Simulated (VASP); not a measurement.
Te2Pd, 3 atoms in the cell. The structure is trigonal, space group P-3m1 (No. 164). The conventional cell has a = 4.028 Å, b = 4.028 Å, c = 5.118 Å, α = 90.00°, β = 90.00°, γ = 120.00°. Te (site symmetry 3m) is surrounded by 3 Pd at 2.65 Å. Pd (site symmetry -3m) has 6 Te at 2.65 Å as nearest neighbours. 

```yaml
Program: VASP 6.6.1
Task: single point
Functional: LDA
Potentials_or_basis: VASP PAW LDA potentials, release 64 (Te, Pd)
Cutoff: 520 eV
k_mesh: 6 × 6 × 4
Occupations: gaussian, width 0.05 eV
Spin: collinear spin, typed start
Starting_moments: "[0.0, 0.0, 4.0] μB"
Hubbard_terms: Pd d U = 3.0 eV
Dipole_correction: no
Further_INCAR_settings: ALGO = Fast; EDIFF = 1e-06; NBANDS = 22
```

Potentials or basis: VASP PAW LDA potentials, release 64 (Te, Pd).

Command:

```sh
$ cat potpaw_LDA.64/Te/POTCAR potpaw_LDA.64/Pd/POTCAR > POTCAR
$ mpirun -np 1 vasp_std > vasp.out
```

Hardware: 1 thread of Intel(R) Xeon(R) Platinum 8488C (Sapphire Rapids), with other jobs on the host.

Question: How long does it take, and how much memory?

Answer: Run time: 50 s on 1 thread of Intel(R) Xeon(R) Platinum 8488C (Sapphire Rapids), on a shared host, peak memory 0.2 GiB. Counts: scf iterations 15, k points 24.
